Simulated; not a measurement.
# Ta$_{2}$O$_{5}$ (P2/m), zone-centre modes

All numbers below come from DFT r2SCAN, scalar-relativistic, plane waves, PAW. Settings: plane waves to 500 eV, k-mesh 6×6×4 (Γ-centred), Gaussian smearing 0.05 eV. Spin–orbit coupling is left out, which can shift energies with elements as heavy as these. No spin polarisation.

Zero of the scan (relaxed at this level; it needn't be the usual structure):

```
Ta O
1.0
     3.83777    0.00000   -0.03034
     0.00000    3.85791    0.00000
    -1.86878    0.00000    6.53215
Ta O
2 5
Direct
  0.64567 0.00000 0.79142
  0.35433 0.00000 0.20858
  0.64929 0.50000 0.79890
  0.35071 0.50000 0.20110
  0.18506 0.00000 0.87023
  0.81494 0.00000 0.12977
  0.50000 0.00000 0.50000
```

Harmonic modes by finite displacements of 0.02 Å, without the LO–TO term.

Q: At this geometry, is the structure stable against these modes?

A: No: 1 mode is unstable, the strongest at 35i cm⁻¹.

Q: List the wavenumbers in cm⁻¹.

A: 35i, 0, 0, 0, 61, 71, 103, 168, 169, 210, 219, 251, 273, 322, 365, 498, 503, 526, 551, 676, 859.

Cost: 1 run of about 5.8 core-minutes, on Intel Xeon 6975P-C (Granite Rapids) (shared hosts).